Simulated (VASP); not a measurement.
Write the native input for VASP 6.6.1 that does the following.

| Item | Value |
| --- | --- |
| Task | single point |
| Functional | PBE |
| Potentials or basis | VASP PAW PBE potentials, release 64 (Mo_sv, O, Li_sv) |
| Cutoff | 520 eV |
| k mesh | 11 × 11 × 11 |
| Occupations | gaussian, width 0.1 eV |
| Spin | no spin polarisation |
| Further INCAR settings | ALGO = Normal; EDIFF = 1e-06; NBANDS = 22 |

The structure of LiMoO2 lies in POSCAR:

```
LiMoO2
1.0
    1.3846350788      0.7994194355      5.3498341490
   -1.3846350788      0.7994194355      5.3498341490
    0.0000000000     -1.5988388710      5.3498341490
Mo O Li
1 2 1
Cartesian
    0.0000000000      0.0000000000      0.0000000000
    0.0000000000      0.0000000000     12.0950140202
    0.0000000000      0.0000000000      3.9544884268
    0.0000000000      0.0000000000      8.0247512235
```

The cell comes from a database or a generator and needn't be the stable form of this composition.

One way to write it, as run:

INCAR

```
PREC     = Accurate       # precision mode
ENCUT    = 520            # plane-wave cutoff, eV
EDIFF    = 1E-6           # SCF threshold, eV
ISMEAR   = 0              # smearing method
SIGMA    = 0.1            # smearing width, eV
LREAL    = F              # projectors in reciprocal space
LASPH    = T              # aspherical terms in the spheres
NELM     = 60             # most SCF steps
ALGO     = Normal         # electronic algorithm
ISIF     = 2              # what is computed and relaxed
LWAVE    = F              # write WAVECAR
LCHARG   = F              # write CHGCAR
GGA      = PE             # functional
NBANDS   = 22             # bands
```

KPOINTS

```
Automatic mesh
0
Gamma
  11 11 11
```

Potentials or basis: VASP PAW PBE potentials, release 64 (Mo_sv, O, Li_sv).

Launch:

```sh
$ cat potpaw_PBE.64/Mo_sv/POTCAR potpaw_PBE.64/O/POTCAR potpaw_PBE.64/Li_sv/POTCAR > POTCAR
$ mpirun -np 1 vasp_std > vasp.out
```

It gave:

The largest force is 0.051 eV/Å and the band gap on the k mesh is none (metal or under the smearing width).

Caveat: an odd number of electrons without spin polarisation forces a metal; a magnetic or distorted state may lie lower.

It took 5.9 min on 1 thread of Intel(R) Xeon(R) Platinum 8488C (Sapphire Rapids), with other jobs on the host, peak memory 0.32 GiB.
